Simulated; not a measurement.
The system is NbRh.

```
Rh Nb
1.0
     2.84200    0.00000    0.00000
     0.00000    2.84200    0.00000
     0.00000    0.00000    3.80900
Rh Nb
1 1
Cartesian
  1.4210 1.4210 1.9045
  0.0000 0.0000 0.0000
```

```yaml
Program: an electronic-structure code
Task: relaxation of cell and atoms
Functional: HF
Potentials_or_basis: built-in PAW
Cutoff: "420 eV (not typed: the program's choice for these potentials)"
k_mesh: 5 × 5 × 4
Occupations: fermi-dirac, width 0.05 eV
Spin: no spin polarisation
```

At the start: volume 15.38 Å³/atom.

Problem. Where does the relaxation end?

Solution. It ends after 5 steps and the volume is 16.00 Å³/atom (+4.0 %); space group P4/mmm (No. 123, to 0.05 Å).

The path:
| step | energy change (eV) | largest force (eV/Å) | volume (Å³) |
| --- | --- | --- | --- |
| 1 | 0.0000 | 0.0000 | 30.77 |
| 2 | -0.0866 | 0.0000 | 32.15 |
| 3 | -0.0872 | 0.0000 | 32.01 |
| 4 | -0.0872 | 0.0000 | 32.01 |
| 5 | -0.0883 | 0.0000 | 32.01 |

Final structure:
```xyz
2
Lattice="2.8887 0.0000 0.0000 0.0000 2.8887 0.0000 0.0000 0.0000 3.8357" Properties=species:S:1:pos:R:3 pbc="T T T"
Rh    1.4443    1.4443    1.9178
Nb    0.0000    0.0000    0.0000
```

Caveat: the k mesh is coarse (spacing up to 0.44 Å⁻¹), so the values aren't converged, least of all with exact exchange; the plane-wave basis is chosen anew once the cell has moved, so the energies of steps on either side of that aren't comparable; the PAW data sets come from PBE, with cores solved anew for the run's functional, which leaves a small shift of forces and pressure.

Time and hardware: a run of the HF cell relaxation behind this (2 atoms in its input) took 1.7 min of wall time on 2 threads of Arm Neoverse V1, with a peak memory of 0.84 GiB. The command was `dft run input.yaml --threads 2 --pin off --max-ram 5632MiB --backend cpu --events-out ev --progress --plain --runs-dir out`. The host was shared, and the program was a development build.
